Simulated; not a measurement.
CsSnBr3:

```xyz
5
Lattice="5.8390 0.0000 0.0000 0.0000 5.8390 0.0000 0.0000 0.0000 5.8390" Properties=species:S:1:pos:R:3 pbc="T T T"
Cs    0.0000    0.0000    0.0000
Sn    2.9195    2.9195    2.9195
Br    0.0000    2.9195    2.9195
Br    2.9195    2.9195    0.0000
Br    2.9195    0.0000    2.9195
```

The cell is a database's computed one.

```yaml
Program: an electronic-structure code
Task: relaxation of cell and atoms
Functional: RPBE
Dispersion: D3(BJ)
Potentials_or_basis: built-in PAW
Cutoff: "420 eV (not typed: the program's choice for these potentials)"
k_mesh: 5 × 5 × 5
Occupations: fermi-dirac, width 0.05 eV
Spin: no spin polarisation
```

At the start: volume 39.81 Å³/atom.

Question: Where does the relaxation end?

Answer: It ends after 6 steps and the volume is 32.44 Å³/atom (-18.5 %); space group Pm-3m (No. 221, to 0.05 Å).

Step by step:
| step | energy change (eV) | largest force (eV/Å) | volume (Å³) |
| --- | --- | --- | --- |
| 1 | 0.0000 | 0.0000 | 199.08 |
| 2 | -0.4287 | 0.0000 | 178.50 |
| 3 | -0.5269 | 0.0000 | 154.61 |
| 4 | -0.5633 | 0.0000 | 163.61 |
| 5 | -0.5646 | 0.0000 | 162.19 |
| 6 | -0.5615 | 0.0000 | 162.19 |

Final structure:
```
Cs Sn Br
1.0
     5.45351    0.00000    0.00000
     0.00000    5.45351    0.00000
     0.00000    0.00000    5.45351
Cs Sn Br
1 1 3
Direct
  0.00000 0.00000 0.00000
  0.50000 0.50000 0.50000
  0.00000 0.50000 0.50000
  0.50000 0.50000 0.00000
  0.50000 0.00000 0.50000
```

Caveat: the volume moved by over 15 %; the plane-wave basis is chosen anew once the cell has moved, so the energies of steps on either side of that aren't comparable; the PAW data sets come from PBE, with cores solved anew for the run's functional, which leaves a small shift of forces and pressure.

Cost: the RPBE+D3(BJ) cell relaxation behind this (5 atoms in its input) took 6.4 s on 2 threads of Intel Xeon 6975P-C (Granite Rapids), with a peak memory of 0.55 GiB. Command: `dft run input.yaml --threads 2 --pin off --max-ram 5632MiB --backend cpu --events-out ev --progress --plain --runs-dir out`. The host was shared with other jobs. The program was a development build.
